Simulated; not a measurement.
## In2O3 with Mn replacing In: what each run costs

In2O3 with Mn replacing In, neutral cell. Cell: 40 atoms, space group P1, a = 7.971 Å, b = 7.971 Å, c = 7.971 Å, α = 87.00°, β = 87.00°, γ = 87.00°.

All runs are DFT with the program on 4 threads of Arm Neoverse V1 (aarch64; 8 cores open to the job, memory cap 10.0 GiB, no GPU), a shared host.

(1) Rank the runs by wall time, shortest first.
A. single point at relaxed positions, PBE+U, collinear spin, 420 eV, 3×3×3 k-points, smearing 0.01 eV
B. relaxation of the ions, PBE, collinear spin, 420 eV, 3×3×3 k-points, smearing 0.01 eV
C. single point at relaxed positions, r2SCAN, collinear spin, 500 eV, 3×3×3 k-points, smearing 0.01 eV

Results:

(1) A (6.2 min, 4.2 GiB), C (11 min, 5.2 GiB), B (40 min, 4.3 GiB).
